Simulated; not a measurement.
## BaZnCO3F2 — 67Zn NMR of the central transition

Cell: a Materials Project structure (computed, not necessarily an observed phase), taken as it stands.

```cif
data_BaZnCO3F2
_symmetry_space_group_name_H-M 'P6_3/m'
_symmetry_Int_Tables_number 176
_cell_length_a 4.9202
_cell_length_b 4.9202
_cell_length_c 10.1336
_cell_angle_alpha 90.000
_cell_angle_beta 90.000
_cell_angle_gamma 120.000
loop_
_atom_site_label
_atom_site_type_symbol
_atom_site_symmetry_multiplicity
_atom_site_Wyckoff_symbol
_atom_site_fract_x
_atom_site_fract_y
_atom_site_fract_z
Ba Ba 2 b 0.0000 0.0000 0.0000
Zn Zn 2 c 0.3333 0.6667 0.2500
C C 2 d 0.6667 0.3333 0.2500
O O 6 h 0.6207 0.7238 0.7500
F F 4 f 0.6667 0.3333 0.9521
```

One atom of each set is listed.

The numbers come from a DFT calculation (PBE, plane waves and PAW (field gradients read without the response of the frozen cores, which leaves them typically 4 to 6 % off), scalar-relativistic, 420 eV cutoff, Γ-centred 5×5×3 k-points, Fermi–Dirac smearing 0.02 eV).

67Zn has I = 5/2 and Q = 122.0 mb (Pyykkö 2018); at 21.1 T its Larmor frequency is ν₀ = 56.3 MHz. Only the quadrupole interaction is simulated: positions count from each site's isotropic chemical shift, and J coupling is left out, as are shift anisotropy and dipolar coupling, which fast spinning averages.

(1) What does the 67Zn spectrum (fast magic-angle spinning) show for each site?

## Answers

(1) 

```
site                   first shell  C_Q (MHz)     η  P_Q (MHz)  δ_QIS (ppm)  breadth (kHz)
  Zn  3 O at 2.04 Å, 2 F at 2.05 Å      -4.81  0.00       4.81        -43.8           5.28
```

δ_QIS = −(ν_Q²/30ν₀²)[I(I+1) − 3/4](1 + η²/3) × 10⁶ ppm with ν_Q = 3|C_Q|/[2I(2I−1)]; it falls as 1/B₀² in ppm, and the breadth as 1/B₀ in kHz.

An axis of threefold or higher order runs through Zn, so V_zz lies along it and η is zero.

Cost: the run behind this (16 atoms in its input) took 7.1 s of wall time on one thread of Intel Xeon 6975P-C (Granite Rapids), with a peak memory of 0.6 GiB. Command: `dft run input.yaml --threads 1 --pin off --max-ram 3072MiB --backend cpu --events-out ev --progress --plain --runs-dir out`. The host was shared, and the program was a development build.
